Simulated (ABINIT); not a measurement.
# Sn (I4_1/amd) in ABINIT: settings compared

Aim: see how the results for Sn move with the level of theory and the settings. Levels: RPBE, LDA, PBEsol. Tasks: band structure, equation of state.

Program: ABINIT 10.8.3 (patched build). These are calculated values, not measurements. Logs are shortened: lines on timing, memory, paths and dates and some standing lists are left out, and cuts for length are marked. The log counts tension as positive stress, the text compression.

### 1 The crystal as given

Symmetry: I4_1/amd, No. 141, tetragonal system. Conventional cell: a = 5.880 Å, b = 5.880 Å, c = 3.199 Å, α = 90.00°, β = 90.00°, γ = 90.00°. Sn (site symmetry -4m2) is surrounded by 6 Sn at 3.05 to 3.20 Å.

### 2 Band structure, RPBE

The input, run.abi:

```
ndtset 2

pp_dirpath "./"
pseudos "Sn.GGA_PBE-JTH.xml"

acell 4.4549543932 4.4549543932 4.4549543932 Angstrom
rprim
    -0.6599709438     0.6599709438     0.3589940205
     0.6599709438    -0.6599709438     0.3589940205
     0.6599709438     0.6599709438    -0.3589940205
ntypat 1
znucl 50
natom 2
typat 1 1
xred
     0.0000000000     0.0000000000     0.0000000000
     0.7500000000     0.2500000000     0.5000000000

ecut 408.170794 eV
pawecutdg 30.0

ixc 15

occopt 3
tsmear 0.05 eV

nstep 100

iomode 3
prtwf 0
prteig 0
prtebands 0
enunit 1
prtden1 1

kptopt1 1
ngkpt1 9 9 9
nshiftk1 1
shiftk1 0.0 0.0 0.0
nband1 18
tolvrs1 1.0e-9

iscf2 -2
getden2 1
nband2 22
nbdbuf2 2
tolwfr2 1.0e-12
kptopt2 -8
ndivsm2 5
prteig2 1
prtvol2 -3
kptbounds2
     0.0000000000     0.0000000000     0.0000000000
     0.0000000000     0.0000000000     0.5000000000
    -0.5000000000     0.5000000000     0.5000000000
     0.0000000000     0.0000000000     0.0000000000
     0.3239715651     0.3239715651    -0.3239715651
     0.2500000000     0.2500000000     0.2500000000
     0.0000000000     0.5000000000     0.0000000000
    -0.3239715651     0.6760284349     0.3239715651
    -0.5000000000     0.5000000000     0.5000000000
```

Potentials or basis: JTH PAW PBE v2.0.

Launch:

```console
$ abinit run.abi > log 2>&1
```

run.abo:

```text
.Version 10.8.3 of ABINIT
 DATASET    1 : space group I4_1/a m d (#141); Bravais tI (body-center tetrag.)
================================================================================
 Values of the parameters that define the memory need for DATASET  1.
     intxc =       0    ionmov =       0      iscf =      17    lmnmax =      18
     lnmax =       6     mgfft =      30  mpssoang =       3    mqgrid =    3001
     natom =       2  nloc_mem =       2    nspden =       1   nspinor =       1
    nsppol =       1      nsym =      16    n1xccc =       1    ntypat =       1
    occopt =       3   xclevel =       2
       mpw =        1049          nfft =       27000          nkpt =          75
 PAW method is used; the additional fine FFT grid is defined by:
   mgfftf=        45    nfftf =     91125
================================================================================
================================================================================

 DATASET    2 : space group I4_1/a m d (#141); Bravais tI (body-center tetrag.)
================================================================================
 Values of the parameters that define the memory need for DATASET  2.
     intxc =       0    ionmov =       0      iscf =      -2    lmnmax =      18
     lnmax =       6     mgfft =      30  mpssoang =       3    mqgrid =    3001
     natom =       2  nloc_mem =       2    nspden =       1   nspinor =       1
    nsppol =       1      nsym =      16    n1xccc =       1    ntypat =       1
    occopt =       3   xclevel =       2
       mpw =        1057          nfft =       27000          nkpt =          62
 PAW method is used; the additional fine FFT grid is defined by:
   mgfftf=        45    nfftf =     91125
================================================================================
================================================================================

--------------------------------------------------------------------------------
------------- Echo of variables that govern the present computation ------------
--------------------------------------------------------------------------------
 -outvars: echo values of preprocessed input variables --------
            acell      8.4186437066E+00  8.4186437066E+00  8.4186437066E+00 Bohr
              amu      1.18710000E+02
             ecut      1.50000000E+01 Hartree
           enunit           1
           getden1          0
           getden2          1
             iscf1         17
             iscf2         -2
              ixc          15
           jdtset        1    2
           kptopt1          1
           kptopt2         -8
         kptrlatt        9    0    0      0    9    0      0    0    9
          kptrlen1     5.44003695E+01
          kptrlen2     3.00000000E+01
            natom           2
            nband1         18
            nband2         22
           nbdbuf1          0
           nbdbuf2          2
           ndtset           2
           ndivsm1          0
           ndivsm2          5
            ngfft          30      30      30
          ngfftdg          45      45      45
             nkpt1         75
             nkpt2         62
            nstep         100
             nsym          16
           ntypat           1
           occopt           3
        pawecutdg      3.00000000E+01 Hartree
         pawxcdev           0
        prtebands           0
           prteig1          0
           prteig2          1
           prtvol1          0
           prtvol2         -3
            prtwf           0
            rprim     -6.5997094380E-01  6.5997094380E-01  3.5899402050E-01
                       6.5997094380E-01 -6.5997094380E-01  3.5899402050E-01
                       6.5997094380E-01  6.5997094380E-01 -3.5899402050E-01
           shiftk1     0.00000000E+00  0.00000000E+00  0.00000000E+00
           shiftk2     5.00000000E-01  5.00000000E-01  5.00000000E-01
          spgroup         141
           tolvrs1     1.00000000E-09
           tolvrs2     0.00000000E+00
           tolwfr1     0.00000000E+00
           tolwfr2     1.00000000E-12
           tsmear      1.83746611E-03 Hartree
            typat      1  1
           useylm           1
           xangst      0.0000000000E+00  0.0000000000E+00  0.0000000000E+00
                       0.0000000000E+00  2.9401404555E+00  7.9965099438E-01
            xcart      0.0000000000E+00  0.0000000000E+00  0.0000000000E+00
                       0.0000000000E+00  5.5560602325E+00  1.5111213757E+00
             xred      0.0000000000E+00  0.0000000000E+00  0.0000000000E+00
                       7.5000000000E-01  2.5000000000E-01  5.0000000000E-01
            znucl       50.00000

[... 212 lines left out ...]
 R(1)= -5.5560602  5.5560602  3.0222428  G(1)=  0.0000000  0.0899918  0.1654401
 R(2)=  5.5560602 -5.5560602  3.0222428  G(2)=  0.0899918  0.0000000  0.1654401
 R(3)=  5.5560602  5.5560602 -3.0222428  G(3)=  0.0899918  0.0899918  0.0000000
 Unit cell volume ucvol=  3.7318418E+02 bohr^3
 Angles (23,13,12)=  9.74046863E+01  9.74046863E+01  1.37923144E+02 degrees

 Coarse grid specifications (used for wave-functions):

 getcut: wavevector=  0.0000  0.0000  0.0000  ngfft=  30  30  30
         ecut(hartree)=     15.000   => boxcut(ratio)=   2.04412

 Fine grid specifications (used for densities):

 getcut: wavevector=  0.0000  0.0000  0.0000  ngfft=  45  45  45
         ecut(hartree)=     30.000   => boxcut(ratio)=   2.12028
--------------------------------------------------------------------------------

================================================================================
 Non-SCF case, kpt    1 (  0.00000  0.00000  0.00000), residuals and eigenvalues=
  5.86E-13  3.29E-13  2.94E-13  7.74E-13  8.09E-13  4.71E-13  5.05E-13  2.96E-13
  9.76E-13  4.01E-13  1.75E-13  7.84E-13  3.71E-13  5.53E-13  3.22E-13  2.09E-13
  8.01E-13  8.80E-13  6.74E-13  9.49E-13  5.40E-09  2.28E-07
 -5.6385E-01 -5.6115E-01 -5.5964E-01 -5.5924E-01 -5.5411E-01 -5.5411E-01
 -5.5374E-01 -5.5374E-01 -5.5073E-01 -5.4678E-01 -1.7133E-01  9.7769E-02
  1.6133E-01  1.6133E-01  3.4245E-01  4.5860E-01  4.5860E-01  4.8149E-01
  4.8532E-01  5.8953E-01  6.1418E-01  6.3932E-01
 Non-SCF case, kpt    2 (  0.00000  0.00000  0.07143), residuals and eigenvalues=
  6.76E-13  2.84E-13  7.91E-13  2.58E-13  9.47E-13  6.41E-13  3.51E-13  4.77E-13
  2.86E-13  2.88E-13  7.64E-13  5.83E-13  6.72E-13  7.24E-13  1.42E-13  9.20E-13
[... 471 lines left out ...]
  3.55E-13  1.50E-13  8.97E-13  3.97E-13  2.69E-13  6.17E-13  2.82E-13  8.91E-13
  4.63E-13  5.79E-13  7.51E-13  8.43E-13  2.51E-10  1.03E-07
 -5.6141E-01 -5.6129E-01 -5.5505E-01 -5.5478E-01 -5.5417E-01 -5.5415E-01
 -5.5415E-01 -5.5411E-01 -5.5365E-01 -5.5365E-01 -4.2062E-02 -3.9724E-02
  6.1387E-02  6.1387E-02  3.5959E-01  4.6964E-01  5.7138E-01  5.7138E-01
  6.6363E-01  6.8340E-01  6.8340E-01  7.2936E-01
 Non-SCF case, kpt   62 ( -0.50000  0.50000  0.50000), residuals and eigenvalues=
  4.08E-13  9.12E-13  4.28E-13  2.81E-13  5.35E-13  3.17E-13  2.50E-13  6.22E-13
  3.90E-13  9.69E-13  5.96E-13  4.58E-13  3.14E-13  5.57E-13  3.20E-13  3.66E-13
  1.77E-13  6.60E-13  8.24E-13  9.74E-13  6.96E-11  7.35E-11
 -5.6154E-01 -5.6154E-01 -5.5468E-01 -5.5468E-01 -5.5448E-01 -5.5447E-01
 -5.5401E-01 -5.5401E-01 -5.5357E-01 -5.5357E-01 -4.2610E-02 -4.2608E-02
  5.9365E-02  5.9365E-02  4.1700E-01  4.1700E-01  5.7217E-01  5.7217E-01
  6.9343E-01  6.9343E-01  7.1028E-01  7.1028E-01

--- !ResultsGS
iteration_state: {dtset: 2, }
comment   : Summary of ground state results
lattice_vectors:
- [ -5.5560602,   5.5560602,   3.0222428, ]
- [  5.5560602,  -5.5560602,   3.0222428, ]
- [  5.5560602,   5.5560602,  -3.0222428, ]
lattice_lengths: [   8.41864,    8.41864,    8.41864, ]
lattice_angles: [ 97.405,  97.405, 137.923, ] # degrees, (23, 13, 12)
lattice_volume:   3.7318418E+02
convergence: {deltae:  0.000E+00, res2:  0.000E+00, residm:  9.939E-13, diffor:  0.000E+00, }
etotal    :  -1.39330320E+02
entropy   :   0.00000000E+00
fermie    :   2.33287899E-01
cartesian_stress_tensor: null
pressure_GPa: null
xred      :
- [  0.0000E+00,   0.0000E+00,   0.0000E+00, Sn]
- [  7.5000E-01,   2.5000E-01,   5.0000E-01, Sn]
cartesian_forces: null
force_length_stats: {min: null, max: null, mean: null, }
...

 Integrated electronic density in atomic spheres:
 ------------------------------------------------
 Atom  Sphere_radius  Integrated_density
    1        2.51086         11.88629632
    2        2.51086         11.88531823

================================================================================

 ----iterations are completed or convergence reached----

 Mean square residual over all n,k,spin=   51.168E-14; max=  99.390E-14
 reduced coordinates (array xred) for    2 atoms
       0.000000000000      0.000000000000      0.000000000000
       0.750000000000      0.250000000000      0.500000000000

 cartesian coordinates (angstrom) at end:
    1      0.00000000000000     0.00000000000000     0.00000000000000
    2      0.00000000000000     2.94014045546616     0.79965099437950
 length scales=  8.418643706558  8.418643706558  8.418643706558 bohr
              =  4.454954393200  4.454954393200  4.454954393200 angstroms
 Eigenvalues (   eV  ) for nkpt=  62  k points:
 kpt#   1, nband= 22, wtk=  1.00000, kpt=  0.0000  0.0000  0.0000 (reduced coord)
 -15.34305  -15.26956  -15.22854  -15.21767  -15.07822  -15.07822  -15.06801  -15.06801
 -14.98615  -14.87853   -4.66215    2.66044    4.38991    4.38991    9.31843   12.47901
  12.47901   13.10201   13.20617   16.04181   16.71268   17.39682
 kpt#   2, nband= 22, wtk=  1.00000, kpt=  0.0000  0.0000  0.0714 (reduced coord)
 -15.33912  -15.27025  -15.22507  -15.22015  -15.08013  -15.07605  -15.06684  -15.06641
 -14.98848  -14.88261   -4.61696    2.25944    4.44394    4.70446    9.52943   12.00555
  12.20967   13.14156   13.20620   16.33676   16.67322   17.04357
 kpt#   3, nband= 22, wtk=  1.00000, kpt=  0.0000  0.0000  0.1429 (reduced coord)
 -15.32760  -15.27214  -15.22731  -15.21518  -15.08579  -15.07012  -15.06403  -15.06200
 -14.99541  -14.89466   -4.48138    1.46893    4.60537    5.25273   10.14497   11.15796
  11.56731   12.97654   13.14303   16.47908   16.67724   17.06925
 kpt#   4, nband= 22, wtk=  1.00000, kpt=  0.0000  0.0000  0.2143 (reduced coord)
 -15.30870  -15.27443  -15.23694  -15.19959  -15.09567  -15.06209  -15.06066  -15.05475
 -15.00628  -14.91289   -4.25547    0.60171    4.87241    5.77827   10.23835   10.78638
  11.10775   12.77007   12.93793   16.24735   16.37790   17.99379
 kpt#   5, nband= 22, wtk=  1.00000, kpt=  0.0000  0.0000  0.2857 (reduced coord)
[... 217 lines left out ...]
 -15.06184  -15.03544   -0.85191   -0.63348    2.10444    2.10444    6.77461   13.01233
  14.84444   14.84444   17.43042   17.43042   18.21031   18.21504
 kpt#  60, nband= 22, wtk=  1.00000, kpt= -0.4413  0.5587  0.4413 (reduced coord)
 -15.26152  -15.26005  -15.10484  -15.10437  -15.08908  -15.08908  -15.07123  -15.07123
 -15.07080  -15.05831   -1.03984   -0.90647    1.83445    1.83445    8.24233   13.54972
  15.38931   15.38931   17.45023   17.86484   17.86484   19.56623
 kpt#  61, nband= 22, wtk=  1.00000, kpt= -0.4707  0.5293  0.4707 (reduced coord)
 -15.27668  -15.27354  -15.10373  -15.09630  -15.07962  -15.07908  -15.07908  -15.07812
 -15.06555  -15.06555   -1.14458   -1.08095    1.67042    1.67042    9.78499   12.77949
  15.54792   15.54792   18.05823   18.59623   18.59623   19.84681
 kpt#  62, nband= 22, wtk=  1.00000, kpt= -0.5000  0.5000  0.5000 (reduced coord)
 -15.28039  -15.28037  -15.09373  -15.09370  -15.08810  -15.08801  -15.07540  -15.07540
 -15.06347  -15.06347   -1.15949   -1.15941    1.61542    1.61542   11.34716   11.34718
  15.56958   15.56958   18.86909   18.86909   19.32766   19.32767

== END DATASET(S) ==============================================================
================================================================================

 -outvars: echo values of variables after computation  --------
            acell      8.4186437066E+00  8.4186437066E+00  8.4186437066E+00 Bohr
           etotal1    -1.3933032008E+02
            fcart1    -1.7446756150E-27 -8.7233780752E-28  3.7419594876E-27
                       1.7446756150E-27  8.7233780752E-28 -3.7419594876E-27
            rprim     -6.5997094380E-01  6.5997094380E-01  3.5899402050E-01
                       6.5997094380E-01 -6.5997094380E-01  3.5899402050E-01
                       6.5997094380E-01  6.5997094380E-01 -3.5899402050E-01
           strten1    -9.7514726998E-05 -9.7514726998E-05 -8.0894916642E-05
                       0.0000000000E+00  0.0000000000E+00  0.0000000000E+00
           xangst      0.0000000000E+00  0.0000000000E+00  0.0000000000E+00
                       0.0000000000E+00  2.9401404555E+00  7.9965099438E-01
             xred      0.0000000000E+00  0.0000000000E+00  0.0000000000E+00
                       7.5000000000E-01  2.5000000000E-01  5.0000000000E-01
 Calculation completed.
```

Wall time 72 s (1 thread of Arm Neoverse V1, shared host); peak memory 0.13 GiB.

What came out:

| Property | Result |
| --- | --- |
| Free energy | -3791.3712 eV |
| Band gap on the k mesh | none (metal or under the smearing width) |
| Valence electrons inside the program's atomic spheres | Sn 11.89 (radii [1.3287] Å) |

Levels at the corners of the path, in eV from the Fermi level:
```tsv
point	band 10	band 11	band 12	band 13	band 14	band 15	band 16	band 17	band 18	band 19
Γ	-21.23	-11.01	-3.69	-1.96	-1.96	2.97	6.13	6.13	6.75	6.86
X	-21.35	-8.81	-8.81	0.58	0.58	1.53	1.53	5.97	5.97	9.41
M	-21.41	-7.51	-7.51	-4.73	-4.73	5.00	5.00	9.22	9.22	12.52
Γ	-21.23	-11.01	-3.69	-1.96	-1.96	2.97	6.13	6.13	6.75	6.86
Z	-21.31	-6.46	-5.55	-3.00	-2.87	-2.87	2.98	5.49	5.49	8.44
P	-21.32	-5.94	-5.94	-3.48	-3.48	3.52	3.52	3.88	3.88	6.70
N	-21.29	-6.87	-5.35	-2.33	-1.69	-1.12	2.25	2.80	4.59	7.11
Z1	-21.31	-6.46	-5.55	-3.00	-2.87	-2.87	2.98	5.49	5.49	8.44
M	-21.41	-7.51	-7.51	-4.73	-4.73	5.00	5.00	9.22	9.22	12.52
```

Caveat: the cutoff is too short for stress, so the log's stress isn't used; the PAW data sets were made with another functional, which shifts forces and pressure a little; spin-orbit coupling is left out, which moves the levels of the heavy elements.

### 3 Equation of state, LDA

The input, run.abi:

```
# Datasets: one volume each
ndtset 7
getwfk -1
scalecart1 3*0.9795861087
scalecart2 3*0.9864848297
scalecart3 3*0.9932883884
scalecart4 3*1.0000000000
scalecart5 3*1.0066227096
scalecart6 3*1.0131594038
scalecart7 3*1.0196128224

# Pseudopotentials
pp_dirpath "./"
pseudos "Sn.hgh"

# Structure
acell 3*1.0
rprim
    -5.5560602284     5.5560602284     3.0222427496
     5.5560602284    -5.5560602284     3.0222427496
     5.5560602284     5.5560602284    -3.0222427496
ntypat 1
znucl 50
natom 2
typat 1 1
xred
     0.0000000000     0.0000000000     0.0000000000
     0.7500000000     0.2500000000     0.5000000000

# Plane-wave basis
ecut 435.382180 eV

# k points
kptopt 1
ngkpt 9 9 9
nshiftk 1
shiftk 0.0 0.0 0.0

# Exchange and correlation
ixc 7

# Bands and occupations
nband 8
occopt 3
tsmear 0.05 eV

# SCF cycle
nstep 100
tolvrs 1.0e-10

# Output
iomode 3
prtwf 1
prtden 0
prteig 0
prtebands 0
enunit 2
```

Potentials or basis: HGH LDA.

Launch:

```console
$ abinit run.abi > log 2>&1
```

run.abo:

```text
.Version 10.8.3 of ABINIT
 DATASET    1 : space group I4_1/a m d (#141); Bravais tI (body-center tetrag.)
================================================================================
 Values of the parameters that define the memory need for DATASET  1.
     intxc =       0    ionmov =       0      iscf =       7    lmnmax =       6
     lnmax =       6     mgfft =      30  mpssoang =       3    mqgrid =    3001
     natom =       2  nloc_mem =       1    nspden =       1   nspinor =       1
    nsppol =       1      nsym =      16    n1xccc =       0    ntypat =       1
    occopt =       3   xclevel =       1
       mpw =        1088          nfft =       27000          nkpt =          75
================================================================================
================================================================================
[... 61 lines left out ...]
 DATASET    7 : space group I4_1/a m d (#141); Bravais tI (body-center tetrag.)
================================================================================
 Values of the parameters that define the memory need for DATASET  7.
[... 1229 lines left out ...]
                      -0.0000000000E+00 -0.0000000000E+00 -0.0000000000E+00
            fcart5    -0.0000000000E+00 -0.0000000000E+00 -0.0000000000E+00
                      -0.0000000000E+00 -0.0000000000E+00 -0.0000000000E+00
[... 38 lines left out ...]
                       0.0000000000E+00  0.0000000000E+00  0.0000000000E+00
           xangst1     0.0000000000E+00  0.0000000000E+00  0.0000000000E+00
                       0.0000000000E+00  2.8801207457E+00  7.8332700544E-01
           xangst2     0.0000000000E+00  0.0000000000E+00  0.0000000000E+00
                       7.3997126760E-17  2.9004039543E+00  7.8884357455E-01
           xangst3     0.0000000000E+00  0.0000000000E+00  0.0000000000E+00
                       7.2886713989E-17  2.9204073725E+00  7.9428404702E-01
           xangst4     0.0000000000E+00  0.0000000000E+00  0.0000000000E+00
                       7.1791307958E-17  2.9401404533E+00  7.9965099391E-01
           xangst5     0.0000000000E+00  0.0000000000E+00  0.0000000000E+00
                       0.0000000000E+00  2.9596121497E+00  8.0494685022E-01
           xangst6     0.0000000000E+00  0.0000000000E+00  0.0000000000E+00
                       6.9643554014E-17  2.9788309487E+00  8.1017392424E-01
           xangst7     0.0000000000E+00  0.0000000000E+00  0.0000000000E+00
                       0.0000000000E+00  2.9978049058E+00  8.1533440684E-01
             xred      0.0000000000E+00  0.0000000000E+00  0.0000000000E+00
                       7.5000000000E-01  2.5000000000E-01  5.0000000000E-01
 Calculation completed.
```

It took 89 s on 1 thread of Arm Neoverse V1, shared host; peak memory 0.11 GiB.

What came out:

```yaml
Equilibrium_volume: "25.85 Å³/atom (rough: see the caveat)"
Bulk_modulus_at_fixed_shape_and_positions: 58 GPa (rough)
```

Energy against volume, from the lowest point:
```
volume (Å³/atom)  energy (meV/atom)
          25.991               0.00
          26.544               3.05
          27.097               9.78
          27.650              19.81
          28.203              32.75
          28.756              48.29
          29.309              66.14
```

Caveat: pressures at fixed basis lie under the slope of the energies; the minimum lies near or beyond the end of the volumes run; the cell was scaled at fixed shape and fractional positions, which overstates the stiffness of a crystal with free parameters, most of all of layers and chains; HGH potentials are hard and often keep d shells in the core, so these values are rough.

(Part 1 of 2 ends here.)
